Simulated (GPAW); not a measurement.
Crystal: Nb.

```
Nb
1.0
    -1.66395    1.66395    1.66395
     1.66395   -1.66395    1.66395
     1.66395    1.66395   -1.66395
Nb
1
Direct
  0.00000 0.00000 0.00000
```

| Item | Value |
| --- | --- |
| Program | GPAW 26.7.0 |
| Task | relaxation of cell and atoms |
| Functional | PBEsol |
| Dispersion | D4 |
| Potentials or basis | PAW data sets generated in the run's folder for this functional |
| Cutoff | 600 eV |
| Basis | pw |
| k mesh | 11 × 11 × 11 |
| Occupations | fermi-dirac, width 0.05 eV |
| Spin | no spin polarisation |

At the start: pressure -10.0 GPa; volume 18.43 Å³/atom.

**Question.** How do energy, volume and symmetry change on relaxing?

**Answer.** Over 3 steps the energy falls by 34.2 meV/atom and the volume is 17.34 Å³/atom (-5.9 %); space group Im-3m (No. 229, to 0.05 Å).

The path:
```csv
step,energy change (eV),largest force (eV/Å),pressure (GPa),volume (Å³)
1,0.0000,0.0000,-10.03,18.43
2,-0.0332,0.0000,-1.96,17.54
3,-0.0342,0.0000,0.06,17.34
```

Final structure:
```yaml
crystal:
  lattice:
    - [-1.63060, 1.63060, 1.63060]
    - [1.63060, -1.63060, 1.63060]
    - [1.63060, 1.63060, -1.63060]
  atoms:
    - { symbol: Nb, position: [0.00000, 0.00000, 0.00000] }
```

Caveat: the real-space grid changes only in steps as the cell moves; pairwise dispersion overbinds metals, which lowers pressure and volume.

The PBEsol+D4 cell relaxation behind this took 36 s on one thread of Arm Neoverse V1. The host was shared, so the time is rough.
